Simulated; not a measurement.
# How far is PAW off for Co?

```
Co
1.0
     0.00000    1.75666    1.75666
     1.75666    0.00000    1.75666
     1.75666    1.75666    0.00000
Co
1
Direct
  0.00000 0.00000 0.00000
```

The cell is the one relaxed in the Materials Project (mp-102), not relaxed further here; entries there can be hypothetical.

Methods: DFT, r2SCAN, PAW with the program's default frozen-core files, scalar-relativistic; DFT, r2SCAN, all-electron LAPW, scalar-relativistic.

For PAW: a Γ-centred 18×18×18 k mesh, Fermi–Dirac smearing of 0.05 eV, cutoff 500 eV, spin-polarised from start moments Co 2 μB; the PAW files were made with PBE, and the program remakes their frozen cores for this functional. LAPW targets a basis error of 1 meV/atom. The runs share mesh, smearing and spin set-up. Plane-wave (PAW) pressures include the program's estimate of the Pulay term.

Stress and pressure are positive in compression.

Levels count from the Fermi level.

| quantity | PAW | LAPW |
| --- | --- | --- |
| pressure (GPa) | ? | ? |
| moment of the cell (μB) | 1.834 | 1.832 |
| highest filled spin-up level at X (eV) | -1.311 | -1.268 |
| lowest empty spin-up level at X (eV) | 2.127 | 2.130 |
| highest filled spin-up level at W (eV) | -1.309 | -1.267 |
| lowest empty spin-up level at W (eV) | 7.697 | 7.720 |
| highest filled spin-up level at Γ (eV) | ? | -2.905 |
| lowest empty spin-up level at Γ (eV) | 23.241 | 23.254 |

(1) What belongs in the row "highest filled spin-up level at Γ (eV)", column "PAW"?

(2) What belongs in the row "pressure (GPa)", column "PAW"?

(3) What belongs in the row "pressure (GPa)", column "LAPW"?

## Answers

(1) -2.871.

(2) -0.24.

(3) 0.27.

Of two timed runs behind this, the shorter took 19 s of wall time and the longer 79 s, on one thread of Arm Neoverse V1. Launch command: `dft run input.yaml --threads 1 --pin off --max-ram 3072MiB --backend cpu --events-out ev --progress --plain --runs-dir out`. The hosts were shared, so the times are rough. The program was a development build.
